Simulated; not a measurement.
Input and command of a calculation (plane waves; scalar-relativistic PAW potentials unless the input names others):

```yaml
crystal:
  lattice:
    - [7.8263275325, 0.0, 0.0]
    - [-3.9131637662, 6.7777984615, 0.0]
    - [0.0, 0.0, 6.6202702273]
  atoms:
    - { symbol: Cs, position: [0.6666666667, 0.3333333333, 0.25] }
    - { symbol: Cs, position: [0.3333333333, 0.6666666667, 0.75] }
    - { symbol: Mg, position: [0.0, 0.0, 0.5] }
    - { symbol: Mg, position: [0.0, 0.0, 0.0] }
    - { symbol: Br, position: [0.6857174595, 0.8428587297, 0.25] }
    - { symbol: Br, position: [0.8428587297, 0.1571412703, 0.75] }
    - { symbol: Br, position: [0.1571412703, 0.8428587297, 0.25] }
    - { symbol: Br, position: [0.3142825405, 0.1571412703, 0.75] }
    - { symbol: Br, position: [0.8428587297, 0.6857174595, 0.75] }
    - { symbol: Br, position: [0.1571412703, 0.3142825405, 0.25] }
basis:
  ecutwfc: 420
kpoints:
  mp_grid: { grid: [6, 6, 4] }
hamiltonian:
  xc: pbe
scf:
  occupations: { method: gaussian, width: 0.02 }
  max_iter: 75
output:
  forces: true
  eigenvalues: true
  stress: true
total_charge: 0.5
```

```bash
dft run input.yaml --threads 1 --pin off --max-ram 2560MiB --backend cpu --events-out ev --progress --plain --runs-dir out
```

Abridged log:
```
Pseudopotentials: kind: paw
Pseudopotential: Cs, paw, valence charge 9, recommended cutoff 420 eV (normal)
Pseudopotential: Mg, paw, valence charge 10, recommended cutoff 420 eV (normal)
Pseudopotential: Br, paw, valence charge 7, recommended cutoff 420 eV (normal)
Functional definition: PBE
Crystal: 10 atoms, lattice volume = 351.174 Å³
Basis set: ecut = 420 eV, 6857 PW (Γ), exchange–correlation on 108×108×90 points (8 copies of the dense FFT grid, shifted against one another)
Bands: 50, of which v1, the nominal top of the filled ones, is band 40 counted from 1 (39 counted from 0)
Symmetry: 24 space group operations
Space group: P63/mmc (ITA 194), of the structure as read, at distance tolerance 7.1e-5 Å
k-points: 21 of 144
Initial density: superposition of atomic densities (neutral atoms scaled as one to the charged cell's electrons: chi_scale 0, normalization atom), corrected by the library's trained network
Initial wavefunctions: pseudopotential atomic-orbital guess
Functional: x = pbe(κ = 0.804, μ = 0.21951497), c = pbe(β = 0.06672455)
SCF iter   1: F=—  HF=-31906.052924 eV  |F-HF|=—  |Δ(HF+E_count)|=         —  Δρ=7.11e-3  dr2=2.88e-1  ethr=1.77e-3  ⟨swp⟩=13.8  Hψ=5690  notcnv=0  defer=5
SCF iter   2: F=—  HF=-31906.080691 eV  |F-HF|=—  |Δ(HF+E_count)|=   2.78e-2  Δρ=5.63e-3  dr2=4.69e-1  ethr=3.63e-4  ⟨swp⟩=4.7  Hψ=2510  notcnv=0  defer=74
SCF iter   3: F=—  HF=-31905.930554 eV  |F-HF|=—  |Δ(HF+E_count)|=   1.50e-1  Δρ=4.91e-4  dr2=8.15e-4  ethr=3.63e-4  ⟨swp⟩=4.0  Hψ=1730  notcnv=0  defer=74
SCF iter   4: F=—  HF=-31905.930149 eV  |F-HF|=—  |Δ(HF+E_count)|=   4.05e-4  Δρ=1.46e-4  dr2=7.14e-5  ethr=1.03e-6  ⟨swp⟩=3.1  Hψ=1985  notcnv=0  defer=53
automatic band count: iteration 4 solves 49 bands in place of 50: the levels show a gap, and the empty bands left out lie too high to hold charge; the band table lists the bands solved (type scf.n_extra_bands for more)
SCF iter   5: F=—  HF=-31905.930262 eV  |F-HF|=—  |Δ(HF+E_count)|=   1.13e-4  Δρ=5.90e-5  dr2=1.11e-5  ethr=8.98e-8  ⟨swp⟩=2.0  Hψ=1862  notcnv=0  defer=53
SCF iter   6: F=—  HF=-31905.930264 eV  |F-HF|=—  |Δ(HF+E_count)|=   1.96e-6  Δρ=1.18e-5  dr2=4.80e-7  ethr=1.39e-8  ⟨swp⟩=2.0  Hψ=1703  notcnv=0  defer=53
SCF iter   7: F=-31905.930265 eV  HF=-31905.930265 eV  |F-HF|=1.31e-8  |Δ(HF+E_count)|=   5.40e-7  Δρ=1.68e-6  dr2=7.74e-9  ethr=1.26e-10  ⟨swp⟩=15.0  Hψ=5607  notcnv=0
SCF 1 converged in 7 iterations: F = -31905.930265 eV  dr2 = 7.74e-9
SCF converged after 7 iterations
Free energy (F): -31905.930265 eV
Harris-Foulkes:  -31905.930265 eV  (|F-HF|=1.31e-8)
Internal energy: -31905.929938 eV  (E = F + TS)
E sigma→0 (E₀):  -31905.930102 eV
Entropy (-TS):   -0.000326 eV (-0.033 meV/atom)
Fermi energy:    1.876166 eV
--- Forces (eV/Å), atoms counted from 1 ---
  atom   1  Cs     0.00000000     0.00000000     0.00000000
  atom   2  Cs     0.00000000     0.00000000     0.00000000
  atom   3  Mg     0.00000000     0.00000000     0.00000000
  atom   4  Mg     0.00000000     0.00000000     0.00000000
  atom   5  Br     0.03493071     0.02016726     0.00000000
  atom   6  Br     0.03493071    -0.02016726     0.00000000
  atom   7  Br    -0.03493071     0.02016726     0.00000000
  atom   8  Br    -0.03493071    -0.02016726     0.00000000
  atom   9  Br     0.00000000     0.04033451     0.00000000
  atom  10  Br     0.00000000    -0.04033451     0.00000000
--- Stress (GPa, compression-positive) ---
        0.331892       0.000000       0.000000
        0.000000       0.331892       0.000000
        0.000000       0.000000       0.305543
  P = ⅓ Tr σ = 0.3231 GPa (3.231 kbar)
```

Find the fault.

The fault is a net charge on a solid that should be neutral, 0.5 electrons a cell too few, offset by a uniform background, so that energy and pressure hang on that convention (total_charge: not typed → 0.5, the first being the value of the sound run). Setting it back cures it. The run converged all the same, with a total energy on another zero, pressure 0.32 GPa (with the neutralising background of the charged cell), largest force 0.040 eV/Å, no gap on the mesh, so convergence alone doesn't show that an input is right. A reference run on usual settings, whose relaxation ended at this geometry, converged, and the end of its own relaxation has pressure 0.00 GPa, largest force 0.000 eV/Å, gap on the mesh 4.04 eV.

The run took 28 s on 1 thread of Oxide Virtual Turin-like Processor (Zen 5), on a shared host, peak memory 0.69 GiB.